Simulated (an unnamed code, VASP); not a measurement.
Two plane-wave programs on HgS

INCAR

```
ALGO = Normal
EDIFF = 1E-6
ENCUT = 520
GGA = PS
ISIF = 2
ISMEAR = 0
LASPH = T
LCHARG = F
LREAL = F
LWAVE = F
NBANDS = 16
NELM = 100
PREC = Accurate
SIGMA = 0.1
```

KPOINTS

```
k-points
0
Gamma
  12 12 12
```

File POSCAR:

```
HgS
1.0
    0.0000000000      2.9229660358      2.9229660358
    2.9229660358      0.0000000000      2.9229660358
    2.9229660358      2.9229660358      0.0000000000
Hg S
1 1
Direct
    0.0000000000      0.0000000000      0.0000000000
    0.5000000000      0.5000000000      0.5000000000
```

Input for the unnamed code:

```yaml
crystal:
  lattice:
    - [0.0, 2.9229660358, 2.9229660358]
    - [2.9229660358, 0.0, 2.9229660358]
    - [2.9229660358, 2.9229660358, 0.0]
  atoms:
    - { symbol: Hg, position: [0.0, 0.0, 0.0] }
    - { symbol: S, position: [0.5, 0.5, 0.5] }
basis:
  ecutwfc: 420
kpoints:
  mp_grid: { grid: [12, 12, 12] }
hamiltonian:
  xc: pbesol
scf:
  occupations: { method: gaussian, width: 0.1 }
output:
  forces: true
  stress: true
  eigenvalues: true
```

Alike in both runs: task single point; functional PBEsol; k mesh 12 × 12 × 12; occupations gaussian, width 0.1 eV; no spin polarisation.

|  | VASP | unnamed code |
| --- | --- | --- |
| version | VASP 6.6.1 | unnamed code |
| potentials or method | VASP PAW PBE potentials, release 64 (Hg, S) | scalar-relativistic, plane waves, PAW |
| plane-wave cutoff (eV) | 520 | 420 |
| valence electrons in the cell | 18 | 26 |

The unnamed code gave:

```
gap on the k mesh at the Fermi level (eV) : none
pressure (GPa)                            : -10.0
```

Task: Estimate VASP's values.

Result: gap on the k mesh at the Fermi level (eV): none; pressure (GPa): -9.9.

A gap of «none» marks a metal or a gap that the smearing closes. The two sets of potentials don't hold the same shells in valence.

Caveats: the PAW data sets were made with another functional, which shifts forces and pressure a little (VASP). The runs have no spin-orbit coupling, so splittings on Hg are missing.

Run times:

- unnamed code: 5.8 s of wall time on 1 thread (processor not recorded), started by `dft run input.yaml --threads 1 --pin off --max-ram 1331MiB --backend cpu --events-out ev --progress --plain --runs-dir out`.

Each run was timed once on a host shared with other jobs, which can slow it. A run may also have computed things that aren't shown. The unnamed code was a development build. These times show the scale of the cost.
